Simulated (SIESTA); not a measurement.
Runs of SIESTA 5.4.2 on SiO2. Symmetry: P4_2/mnm, No. 136, tetragonal system. Conventional cell: a = 4.233 Å, b = 4.233 Å, c = 2.693 Å, α = 90.00°, β = 90.00°, γ = 90.00°. Si (site symmetry mmm) is surrounded by 6 O at 1.78 to 1.84 Å. O (site symmetry m2m) has 3 Si at 1.78 to 1.84 Å as nearest neighbours. The cell comes from a database or a generator and needn't be the stable form of this composition.

```tsv
level	gap on the mesh (eV)	pressure (GPa)	largest force (eV/Å)
vdW-DF	5.18	7.6	0.08
vdW-DF-cx	4.98	-1.1	0.08
optB88-vdW	(b)	2.7	0.09
vdW-DF2	5.28	14.1	(a)
VV10	5.02	6.9	0.12
vdW-DF-C09	4.98	-1.7	0.09
```

Alike in all rows: task single point; potentials or basis PseudoDojo 0.4 standard (PBE files), DZP (energy shift 0.003 Ry); no spin polarisation; cell as given; k mesh 6 × 6 × 10; smearing fermi-dirac 0.05 eV; grid cutoff 800 Ry; energy shift 0.003 Ry.

Problem. Fill in the values left out.

Solution. (a) 0.11; (b) 5.12.

Caveats: the potentials were made for another functional, which shifts forces and pressure; the basis of atomic orbitals isn't converged, which shifts pressures, moduli and gaps; the non-local part is tabulated coarsely and may be off by about a percent (some runs).

A k mesh can miss the band edges.

Runs at the PBE level aren't shown here.

Wall-clock times with 6 atoms in the input: VV10 single point, 2 min; optB88-vdW single point, 2.1 min; vdW-DF-cx single point, 2.1 min; vdW-DF-C09 single point, 2.1 min; vdW-DF single point, 2.2 min; vdW-DF2 single point, 2.4 min. They ran on one thread of Intel Xeon 6975P-C (Granite Rapids). Each time covers all that its run computed. The hosts were shared with other jobs.
